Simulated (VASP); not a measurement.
# Fe (Im-3m) in VASP: notebook

Aim: see how the results for Fe move with the level of theory and the settings. Levels: RPBE, PBEsol. Tasks: relaxation of cell and atoms.

Program: VASP 6.6.1. These are calculated values, not measurements. Logs are shortened: lines on timing, memory, paths and dates and some standing lists are left out, and cuts for length are marked.

### 1 The crystal as given

It takes space group Im-3m (No. 229, cubic). Conventional cell: a = 2.859 Å, b = 2.859 Å, c = 2.859 Å, α = 90.00°, β = 90.00°, γ = 90.00°. Fe (site symmetry m-3m) has 8 Fe at 2.48 Å as nearest neighbours.

### 2 Relaxation of cell and atoms, RPBE, collinear spin, ferromagnetic start

INCAR

```
SYSTEM = Fe
ALGO     = Normal         ! electronic algorithm
EDIFF    = 1E-7           ! SCF threshold, eV
EDIFFG   = -0.005         ! ionic threshold
ENCUT    = 600            ! plane-wave cutoff, eV
GGA      = RP             ! functional
IBRION   = 2              ! ionic algorithm
ISIF     = 3              ! what is computed and relaxed
ISMEAR   = 0              ! smearing method
ISPIN    = 2              ! spin polarisation
LASPH    = .True.         ! aspherical terms in the spheres
LCHARG   = .False.        ! write CHGCAR
LMAXMIX  = 4              ! l up to which the mixer works
LORBIT   = 11             ! projections on sites
LREAL    = .False.        ! projectors in reciprocal space
LWAVE    = .False.        ! write WAVECAR
MAGMOM   = 3              ! initial moments
NELM     = 100            ! most SCF steps
NSW      = 90             ! ionic steps
PREC     = Accurate       ! precision mode
SIGMA    = 0.1            ! smearing width, eV
```

KPOINTS

```
k-points
0
Gamma
  20 20 20
  0 0 0
```

POSCAR

```
Fe
1.0
   -1.4295500000      1.4295500000      1.4295500000
    1.4295500000     -1.4295500000      1.4295500000
    1.4295500000      1.4295500000     -1.4295500000
Fe
1
Direct
    0.0000000000      0.0000000000      0.0000000000
```

Potentials or basis: VASP PAW PBE potentials, release 64 (Fe).

The run is started by

```console
> cat potpaw_PBE.64/Fe/POTCAR > POTCAR
> mpirun -np 1 vasp_std > vasp.out
```

OUTCAR:

```text
SYSTEM = Fe
   EDIFF = 1E-7
   EDIFFG = -0.005
   ENCUT = 600
   GGA = RP
   IBRION = 2
   ISIF = 3
   ISMEAR = 0
   ISPIN = 2
   LASPH = .True.
   LORBIT = 11
   LREAL = .False.
   NELM = 100
   NSW = 90
   PREC = Accurate

 ion  position               nearest neighbor table
   1  0.000  0.000  0.000-

  LATTYP: Found a body centered cubic cell.
 ALAT       =     2.8591000000

  Lattice vectors:

 A1 = (  -1.4295500000,   1.4295500000,   1.4295500000)
 A2 = (   1.4295500000,  -1.4295500000,   1.4295500000)
 A3 = (   1.4295500000,   1.4295500000,  -1.4295500000)

Analysis of symmetry for initial positions (statically):
=====================================================================
 Subroutine PRICEL returns:
 Original cell was already a primitive cell.

 Routine SETGRP: Setting up the symmetry group for a
 body centered cubic supercell.

 Subroutine GETGRP returns: Found 48 space group operations
 (whereof 48 operations were pure point group operations)
 out of a pool of 48 trial point group operations.

The static configuration has the point symmetry O_h .

Analysis of symmetry for dynamics (positions and initial velocities):
=====================================================================
 Subroutine PRICEL returns:
 Original cell was already a primitive cell.

 Routine SETGRP: Setting up the symmetry group for a
 body centered cubic supercell.

 Subroutine GETGRP returns: Found 48 space group operations
 (whereof 48 operations were pure point group operations)
 out of a pool of 48 trial point group operations.

The dynamic configuration has the point symmetry O_h .

Analysis of structural, dynamic, and magnetic symmetry:
=====================================================================
 Subroutine PRICEL returns:
 Original cell was already a primitive cell.

 Routine SETGRP: Setting up the symmetry group for a
 body centered cubic supercell.

 Subroutine GETGRP returns: Found 48 space group operations
 (whereof 48 operations were pure point group operations)
 out of a pool of 48 trial point group operations.

The overall configuration has the point symmetry O_h .

 Subroutine INISYM returns: Found 48 space group operations
 (whereof 48 operations are pure point group operations),
 and found     1 'primitive' translations

----------------------------------------------------------------------------------------

                                     Primitive cell

  volume of cell :      11.6858

  direct lattice vectors                    reciprocal lattice vectors
    -1.429550000  1.429550000  1.429550000     0.000000000  0.349760414  0.349760414
     1.429550000 -1.429550000  1.429550000     0.349760414  0.000000000  0.349760414
     1.429550000  1.429550000 -1.429550000     0.349760414  0.349760414  0.000000000

  length of vectors
     2.476053232  2.476053232  2.476053232     0.494635921  0.494635921  0.494635921

  position of ions in fractional coordinates (direct lattice)
     0.000000000  0.000000000  0.000000000

  ion indices of the primitive-cell ions
   primitive index   ion index
                 1           1

----------------------------------------------------------------------------------------

 KPOINTS: k-points

Automatic generation of k-mesh.
 Grid dimensions read from file:
 generate k-points for:   20   20   20

 Generating k-lattice:

  Cartesian coordinates                     Fractional coordinates (reciprocal lattice)
     0.000000000  0.017488021  0.017488021     0.050000000  0.000000000  0.000000000
     0.017488021  0.000000000  0.017488021     0.000000000  0.050000000  0.000000000
     0.017488021  0.017488021  0.000000000     0.000000000  0.000000000  0.050000000

  Length of vectors
     0.024731796  0.024731796  0.024731796

  Shift w.r.t. Gamma in fractional coordinates (k-lattice)
     0.000000000  0.000000000  0.000000000

 Subroutine IBZKPT returns following result:
 ===========================================

 Found    256 irreducible k-points:

 Following reciprocal coordinates:
            Coordinates               Weight
  0.000000  0.000000  0.000000      1.000000
  0.050000  0.000000  0.000000     12.000000
  0.100000  0.000000  0.000000     12.000000
  0.150000  0.000000  0.000000     12.000000
  0.200000  0.000000  0.000000     12.000000
  0.250000  0.000000  0.000000     12.000000
[... 16 lines left out ...]
  0.200000  0.100000 -0.000000     48.000000
  0.250000  0.100000  0.000000     48.000000
 [... further k-points ...]
   k-points           NKPTS =    256   k-points in BZ     NKDIM =    256   number of bands    NBANDS=     10
   number of dos      NEDOS =    301   number of ions     NIONS =      1
   total plane-waves  NPLWV =   8000
   dimension x,y,z NGX =    20 NGY =   20 NGZ =   20
   dimension x,y,z NGXF=    40 NGYF=   40 NGZF=   40
   ions per type =               1
   NGX,Y,Z   is equivalent  to a cutoff of  13.43, 13.43, 13.43 a.u.
   NGXF,Y,Z  is equivalent  to a cutoff of  26.86, 26.86, 26.86 a.u.
 SYSTEM =  Fe
   PREC   = accura    normal or accurate (medium, high low for compatibility)
   ISTART =      0    job   : 0-new  1-cont  2-samecut
   ICHARG =      2    charge: 1-file 2-atom 10-const
   ISPIN  =      2    spin polarized calculation?
   LNONCOLLINEAR =      F non collinear calculations
   LSORBIT =      F    spin-orbit coupling
   LASPH  =      T    aspherical Exc in radial PAW
   ENCUT  =  600.0 eV  44.10 Ry    6.64 a.u.   4.95  4.95  4.95*2*pi/ulx,y,z
   NELM   =    100;   NELMIN=  2; NELMDL= -5     # of ELM steps
   EDIFF  = 0.1E-06   stopping-criterion for ELM
   LREAL  =      F    real-space projection
   EDIFFG = -.5E-02   stopping-criterion for IOM
   NSW    =     90    number of steps for IOM
   IBRION =      2    ionic relax: 0-MD 1-quasi-New 2-CG
   NFREE  =      1    steps in history (QN), initial steepest desc. (CG)
   ISIF   =      3    stress and relaxation
   ISYM   =      2    0-nonsym 1-usesym 2-fastsym
   POTIM  = 0.5000    time-step for ionic-motion
   TEBEG  =    0.0;   TEEND  =   0.0 temperature during run
   PSTRESS=    0.0 pullay stress
   NELECT =       8.0000    total number of electrons
   NUPDOWN=      -1.0000    fix difference up-down
   EMIN   =  10.00;   EMAX   =-10.00  energy-range for DOS
   EFERMI =   0.00;   METHOD = LEGACY
   ISMEAR =     0;   SIGMA  =   0.10  broadening in eV -4-tet -1-fermi 0-gaus
   EFERMI_NEDOS =   21; number of points for ismear=-14 and -15
   IALGO  =     38    algorithm
   IMIX   =      4    mixing-type and parameters
     AMIX     =   0.40;   BMIX     =  1.00
     AMIX_MAG =   1.60;   BMIX_MAG =  1.00
  volume/ion in A,a.u.               =      11.69        78.86
  Fermi-wavevector in a.u.,A,eV,Ry     =   1.442842  2.726576 28.324519  2.081793
  Thomas-Fermi vector in A             =   2.561317
   LORBIT       =     11    0 simple, 1 ext, 2 COOP (PROOUT), +10 PAW based schemes
   GGA     = RP    functional components
   LHFCALC =     F    Hartree Fock is set to
   AEXX    =    0.0000 exact exchange contribution
   IVDW    =     0    specifies the selected vdW correction
   LEPSILON=     F    determine dielectric tensor
   LRPA    =     F    only Hartree local field effects (RPA)
 conjugate gradient relaxation of ions
 spin polarized calculation
 Gauss-broadening in eV      SIGMA  =   0.10
  energy-cutoff  :      600.00
  volume of cell :       11.69
 maximum number of plane-waves:       403
   NGX =  9   NGY =  9   NGZ =  9

--------------------------------------- Ionic step        1  -------------------------------------------

 number of electron       7.9999999 magnetization       2.2609583

 Free energy of the ion-electron system (eV)
  ---------------------------------------------------
  ext. energy  EPLUGINS =         0.00000000
  ---------------------------------------------------
  free energy    TOTEN  =        -7.76118948 eV

  energy without entropy =       -7.75628730  energy(sigma->0) =       -7.75873839

------------------------ aborting loop because EDIFF is reached ----------------------------------------

  FORCE on cell =-STRESS in cart. coord.  units (eV):
  Direction    XX          YY          ZZ          XY          YZ          ZX
  --------------------------------------------------------------------------------------
  -------------------------------------------------------------------------------------
  Total        0.0449008      0.0449008      0.0449008      0.0000000     -0.0000000     -0.0000000
  in kB        6.1561178      6.1561178      6.1561178      0.0000000     -0.0000000     -0.0000000
  external PRESSURE =       6.1561178 kB  Pullay stress =       0.0000000 kB
[... 55 lines left out ...]
  energy  without entropy=       -7.7562375421  energy(sigma->0) =       -7.75872291

--------------------------------------- Ionic step        3  -------------------------------------------

 number of electron       7.9999999 magnetization       2.2658415

 Free energy of the ion-electron system (eV)
  ---------------------------------------------------
  ext. energy  EPLUGINS =         0.00000000
  ---------------------------------------------------
  free energy    TOTEN  =        -7.76126496 eV

  energy without entropy =       -7.75632626  energy(sigma->0) =       -7.75879561

 E-fermi :   5.5893     XC(G=0): -12.8448

 val. band max:        5.5889829044   @ k =  -0.4500   0.4500   0.4500
 cond. band min:       5.5896921864   @ k =  -0.4500  -0.4500   0.1000
 fundamental gap:      0.0007092820
 Fermi energy:         5.5892860901

 spin component 1

 k-point     1 :       0.0000    0.0000    0.0000
  band No.  band energies     occupation
      1      -2.5828      1.00000
      2       3.3557      1.00000
      3       3.3557      1.00000
      4       3.3557      1.00000
      5       4.4987      1.00000
      6       4.4987      1.00000
      7      30.3417      0.00000
      8      30.3417      0.00000
      9      30.3417      0.00000
     10      35.2319      0.00000
[... 287 lines left out ...]
 k-point    24 :       0.2500    0.1000    0.0000
  band No.  band energies     occupation
      1       0.5090      1.00000
      2       2.6801      1.00000
      3       3.1219      1.00000
      4       4.3418      1.00000
      5       4.6859      1.00000
      6       5.2755      1.00000
      7      19.0063      0.00000
      8      23.4655      0.00000
      9      26.8346      0.00000
     10      30.3084      0.00000

 [... further k-points ...]

 spin component 2

 k-point     1 :       0.0000    0.0000    0.0000
  band No.  band energies     occupation
      1      -2.4758      1.00000
      2       5.3963      0.99683
      3       5.3964      0.99681
      4       5.3964      0.99681
      5       7.3967      0.00000
      6       7.3969      0.00000
      7      29.9792      0.00000
      8      29.9792      0.00000
      9      29.9792      0.00000
     10      35.3283      0.00000
[... 327 lines left out ...]
  FREE ENERGIE OF THE ION-ELECTRON SYSTEM (eV)
  ---------------------------------------------------
  free  energy   TOTEN  =        -7.7612649599 eV

  energy  without entropy=       -7.7563262574  energy(sigma->0) =       -7.75879561

 reached required accuracy - stopping structural energy minimisation

 total charge

# of ion       s       p       d       tot
------------------------------------------
    1        0.473   0.513   6.213   7.199

 magnetization (x)

# of ion       s       p       d       tot
------------------------------------------
    1       -0.016  -0.061   2.350   2.273
```

Run time: 89 s. Hardware: 1 thread of Intel Xeon Platinum 8488C (Sapphire Rapids), shared host; peak memory 0.18 GiB.

What came out:

```yaml
Free_energy: -7.7613 eV
Relaxed_volume: 11.73 Å³/atom
Relaxed_cell: a = 2.479 Å, b = 2.479 Å, c = 2.479 Å, α = 109.47°, β = 109.47°, γ = 109.47°
Space_group_after_relaxing_to_0.05_Å: Im-3m (No. 229)
Energy_gained_by_relaxing: 0.1 meV/atom
Ionic_steps: 3
Pressure_after_relaxing: 0.0 GPa
Band_gap_on_the_k_mesh: none (metal or under the smearing width)
Net_moment: 2.27 μB per cell
Site_moments: Fe +2.27 μB
Valence_electrons_inside_the_program's_atomic_spheres: Fe 7.20
```

Final structure:
```
CELL_PARAMETERS angstrom
-1.43118 1.43118 1.43118
1.43118 -1.43118 1.43118
1.43118 1.43118 -1.43118
ATOMIC_POSITIONS crystal
Fe 0.00000 0.00000 0.00000
```

Levels at points of the mesh, in eV from the Fermi level:
Spin up:
```
           k point  band 3  band 4  band 5  band 6  band 7  band 8
(0.00, 0.00, 0.00)   -2.23   -2.23   -1.09   -1.09   24.75   24.75
(0.50, 0.00, 0.00)   -1.03   -0.92    0.31    0.60    7.12   18.16
(0.50, 0.50, 0.50)    0.06    0.06    0.06    9.80    9.80    9.80
```
Spin down:
```
           k point  band 1  band 2  band 3  band 4  band 5  band 6
(0.00, 0.00, 0.00)   -8.07   -0.19   -0.19   -0.19    1.81    1.81
(0.50, 0.00, 0.00)   -3.39   -1.43    0.63    1.66    2.05    2.68
(0.50, 0.50, 0.50)   -2.73   -2.73    2.39    2.39    2.39   10.02
```

Caveat: the PAW data sets were made with another functional, which shifts forces and pressure a little.

### 3 Relaxation of cell and atoms, PBEsol

INCAR

```
SYSTEM = Fe
ALGO     = Normal         ! electronic algorithm
EDIFF    = 1E-7           ! SCF threshold, eV
EDIFFG   = -0.005         ! ionic threshold
ENCUT    = 600            ! plane-wave cutoff, eV
GGA      = PS             ! functional
IBRION   = 2              ! ionic algorithm
ISIF     = 3              ! what is computed and relaxed
ISMEAR   = 0              ! smearing method
LASPH    = .True.         ! aspherical terms in the spheres
LCHARG   = .False.        ! write CHGCAR
LREAL    = .False.        ! projectors in reciprocal space
LWAVE    = .False.        ! write WAVECAR
NELM     = 100            ! most SCF steps
NSW      = 90             ! ionic steps
PREC     = Accurate       ! precision mode
SIGMA    = 0.1            ! smearing width, eV
```

KPOINTS is that of step 2.

POSCAR is that of step 2.

Potentials or basis: VASP PAW PBE potentials, release 64 (Fe).

The run is started by

```console
> cat potpaw_PBE.64/Fe/POTCAR > POTCAR
> mpirun -np 1 vasp_std > vasp.out
```

Wall time 65 s (1 thread of Intel Xeon Platinum 8488C (Sapphire Rapids), shared host); peak memory 0.15 GiB.

Results (log left out):

| Quantity | Value |
| --- | --- |
| Free energy | -8.5266 eV |
| Relaxed volume | 10.08 Å³/atom |
| Relaxed cell | a = 2.357 Å, b = 2.357 Å, c = 2.357 Å, α = 109.47°, β = 109.47°, γ = 109.47° |
| Space group after relaxing (to 0.05 Å) | Im-3m (No. 229) |
| Energy gained by relaxing | 182.1 meV/atom |
| Ionic steps | 7 |
| Pressure after relaxing | 0.0 GPa |
| Band gap on the k mesh | none (metal or under the smearing width) |

Step by step:
| step | energy change (eV) | largest force (eV/Å) | pressure (GPa) | volume (Å³) |
| --- | --- | --- | --- | --- |
| 1 | 0.0000 | 0.0000 | -31.47 | 11.69 |
| 2 | 0.2885 | 0.0000 | 98.02 | 8.22 |
| 3 | -0.1815 | 0.0000 | -2.35 | 10.16 |
| 4 | -0.1820 | 0.0000 | -0.69 | 10.10 |
| 5 | -0.1821 | 0.0000 | 0.28 | 10.07 |
| 6 | -0.1821 | 0.0000 | -0.40 | 10.09 |
| 7 | -0.1821 | 0.0000 | 0.00 | 10.08 |

Final structure:
```
Fe
1.0
    -1.36064    1.36064    1.36064
     1.36064   -1.36064    1.36064
     1.36064    1.36064   -1.36064
Fe
1
Direct
  0.00000 0.00000 0.00000
```

Levels at points of the mesh, in eV from the Fermi level:
```csv
k point,band 1,band 2,band 3,band 4,band 5,band 6,band 7,band 8
"(0.00, 0.00, 0.00)",-9.17,-1.89,-1.89,-1.89,-0.06,-0.06,26.05,26.05
"(0.50, 0.00, 0.00)",-5.18,-3.28,-0.07,0.21,0.47,1.46,8.96,19.34
"(0.50, 0.50, 0.50)",-4.97,-4.97,1.12,1.12,1.12,10.86,10.86,10.86
```

Caveat: the PAW data sets were made with another functional, which shifts forces and pressure a little; the volume moved by -14 % from the deposited cell, more than functionals usually miss; the run has no spin polarisation.
